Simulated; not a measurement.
## NbRu under changes of volume

One of the cells (15.210 Å³/atom); the others are scaled copies at fixed shape and fractional positions:

```
Ru Nb
1.0
     3.00000    0.00000    0.00000
     0.00000    3.00000    0.00000
     0.00000    0.00000    3.38000
Ru Nb
1 1
Cartesian
  1.5000 1.5000 1.6900
  0.0000 0.0000 0.0000
```

```yaml
Program: an electronic-structure code
Functional: r2SCAN
Potentials_or_basis: all-electron LAPW, scalar-relativistic
Cutoff: 256 eV (chosen from the basis error)
Basis_error_allowed: 0.001 eV/atom
k_mesh: 9 × 9 × 8
Occupations: fermi-dirac, width 0.05 eV
Spin: no spin polarisation
```

```csv
volume (Å³/atom),energy over the lowest point (meV/atom),pressure (GPa)
14.297,126.47,29.9
14.602,77.04,22.5
14.906,40.85,15.9
15.210,16.69,9.8
15.514,3.40,4.4
15.818,0.00,-0.6
16.123,?,?
```

**Question.** What does the run at 16.123 Å³/atom give?

**Answer.** Energy over the lowest point 5.52 meV/atom; pressure -5.0 GPa.

Worked out: A Birch-Murnaghan fit of order 3 (a polynomial in V^(-2/3)) to the other rows has its minimum at 15.78 Å³/atom with B0 = V·E''(V) = 250 GPa and B' = 3.8 at fixed shape and positions, which overstates the stiffness. It gives 5.70 meV/atom at 16.123 Å³/atom, against the run's 5.52, and -dE/dV = -5.2 GPa, against -5.0.

Energies are extrapolated to zero smearing.

The runs don't all hold the same shells in valence.

Time and hardware: 7 timed runs behind this (r2SCAN single point; inputs of 2 atoms) took 33 to 39 s of wall time each (median 35 s), on one thread of Arm Neoverse V1. Launch command: `dft run input.yaml --threads 1 --pin off --max-ram 3072MiB --backend cpu --events-out ev --progress --plain --runs-dir out`. The hosts were shared, and the program was a development build.
